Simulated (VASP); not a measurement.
RbCl in VASP 6.6.1, single-point calculation

INCAR

```
LWAVE = .FALSE.
LCHARG = .FALSE.
PREC = Accurate
ISMEAR = -1
LASPH = .TRUE.
NBANDS = 15
ENCUT = 520
GGA = PE
ISIF = 2
EDIFF = 1E-7
NELM = 120
SIGMA = 0.02
NSW = 0
IBRION = -1
LREAL = Auto
```

KPOINTS

```
KPOINTS created by Atomic Simulation Environment
0
Gamma
6 6 6
0 0 0
```

POSCAR

```
Rb Cl
 1.0000000000000000
     0.0000000000000000    3.2168024021999999    3.3057264434999998
     3.2168024021999999    0.0000000000000000    3.3057264434999998
     3.2168024021999999    3.2168024021999999    0.0000000000000000
 Rb  Cl
   1   1
Cartesian
  0.0000000000000000  0.0000000000000000  0.0000000000000000
  3.2168024021999999  3.2168024021999999  3.3057264434999998
```

The recommended PBE PAW datasets give the neutral cell 16 valence electrons.

Command

```
mpirun -np 1 vasp_std
```

How does this run end, and what does it give?

It converged. Results: gap between bands v and c on the k mesh 5.11 eV; least direct gap on the k mesh 5.11 eV; pressure 1.7 GPa. Band v is the last that the valence electrons fill when counted band by band, and c is the next.

OSZICAR

```
N       E                     dE             d eps       ncg     rms          rms(c)
DAV:   1     0.817072125615E+02    0.81707E+02   -0.69788E+03   900   0.938E+02
DAV:   2    -0.152070674751E+01   -0.83228E+02   -0.76399E+02  1286   0.169E+02
DAV:   3    -0.683738371082E+01   -0.53167E+01   -0.52959E+01  1166   0.442E+01
DAV:   4    -0.698849289441E+01   -0.15111E+00   -0.15108E+00  1378   0.707E+00
DAV:   5    -0.698930180945E+01   -0.80892E-03   -0.80889E-03  1201   0.541E-01    0.340E+00
DAV:   6    -0.664318848458E+01    0.34611E+00   -0.48220E-01  1117   0.349E+00    0.262E+00
DAV:   7    -0.662266325594E+01    0.20525E-01   -0.12037E-01  1222   0.188E+00    0.151E+00
DAV:   8    -0.663616359664E+01   -0.13500E-01   -0.15547E-02  1084   0.787E-01    0.155E-01
DAV:   9    -0.663722367435E+01   -0.10601E-02   -0.12820E-03  1187   0.197E-01    0.101E-01
DAV:  10    -0.663781164979E+01   -0.58798E-03   -0.53821E-04   956   0.143E-01    0.151E-02
DAV:  11    -0.663782630404E+01   -0.14654E-04   -0.20772E-05  1202   0.294E-02    0.754E-03
DAV:  12    -0.663783354519E+01   -0.72411E-05   -0.11639E-05   970   0.220E-02    0.224E-03
DAV:  13    -0.663783364377E+01   -0.98579E-07   -0.17432E-07  1203   0.278E-03
   1 F= -.66378336E+01 E0= -.66378336E+01  d E =-.164354E-10
```

Standard output (part)

```
POSCAR found type information on POSCAR RbCl
 POSCAR found :  2 types and       2 ions
|     You have a (more or less) 'small supercell' and for smaller cells       |
|     it is recommended to use the reciprocal-space projection scheme!        |
|     The real-space optimization is not efficient for small cells and it     |
|     is also less accurate ...                                               |
|     Therefore, set LREAL=.FALSE. in the INCAR file.                         |
 LDA part: xc-table for (Slater+PW92), standard interpolation
 POSCAR, INCAR and KPOINTS ok, starting setup
 WAVECAR not read
 entering main loop
```

On sound settings PBE gives a gap of 5.11 eV on its mesh and a pressure of 1.7 GPa for the intended cell.

The VASP run behind this (2 atoms in its input) took 54 s of wall time on one MPI rank of Intel Xeon Platinum 8488C. The host was shared with other jobs, which can slow a run.
